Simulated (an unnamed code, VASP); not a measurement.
# CsCl in VASP and in the unnamed code

Contents of INCAR:

```
SYSTEM = CsCl
ALGO = Normal
EDIFF = 1E-6
ENCUT = 520
GGA = PE
ISIF = 2
ISMEAR = 0
LASPH = .True.
LCHARG = .False.
LREAL = .False.
LWAVE = .False.
NBANDS = 15
NELM = 60
PREC = Accurate
SIGMA = 0.02
```

File KPOINTS:

```
k-points
0
Gamma
  6 6 6
  0 0 0
```

File POSCAR:

```
CsCl
1.0
    4.0188117900     -0.0412300000      0.0412300000
   -0.0412300000      4.0772759300     -0.0339735200
    0.0412300000     -0.0339735200      4.0772759300
Cs Cl
1 1
Direct
   -0.0145524213     -0.0000359834      0.0000359834
    0.5145524213      0.5000359834      0.4999640166
```

Input for the unnamed code:

```yaml
crystal:
  lattice:
    - [4.01881179, -0.04123, 0.04123]
    - [-0.04123, 4.07727593, -0.03397352]
    - [0.04123, -0.03397352, 4.07727593]
  atoms:
    - { symbol: Cs, position: [-0.0145524213, -3.59834e-05, 3.59834e-05] }
    - { symbol: Cl, position: [0.5145524213, 0.5000359834, 0.4999640166] }
basis:
  ecutwfc: 420
kpoints:
  mp_grid: { grid: [6, 6, 6] }
hamiltonian:
  xc: pbe
scf:
  occupations: { method: gaussian, width: 0.02 }
output:
  forces: true
  stress: true
  eigenvalues: true
```

Alike in both runs: task single point; functional PBE; k mesh 6 × 6 × 6; occupations gaussian, width 0.02 eV; no spin polarisation.

|  | VASP | unnamed code |
| --- | --- | --- |
| version | VASP 6.6.1 | unnamed code |
| potentials or method | VASP PAW PBE potentials, release 64 (Cs_sv, Cl) | scalar-relativistic, plane waves, PAW |
| plane-wave cutoff (eV) | 520 | 420 |
| valence electrons in the cell | 16 | 16 |

```tsv
	VASP	unnamed code	unnamed code less VASP
gap on the k mesh at the Fermi level (eV)	5.31	5.32	+0.010
least direct gap on the mesh (eV)	5.31	5.32	+0.010
pressure (GPa)	2.2	2.2	-0.05
largest component of the traceless stress (GPa)	0.25	0.25	0.000
rms of the force components (eV/Å)	0.078	0.076	-0.0016
```

Atom by atom the forces differ by 0.002 eV/Å (rms over components).

Caveats: spin-orbit coupling is left out, which moves the levels of the heavy elements. A k mesh can miss the band edges.
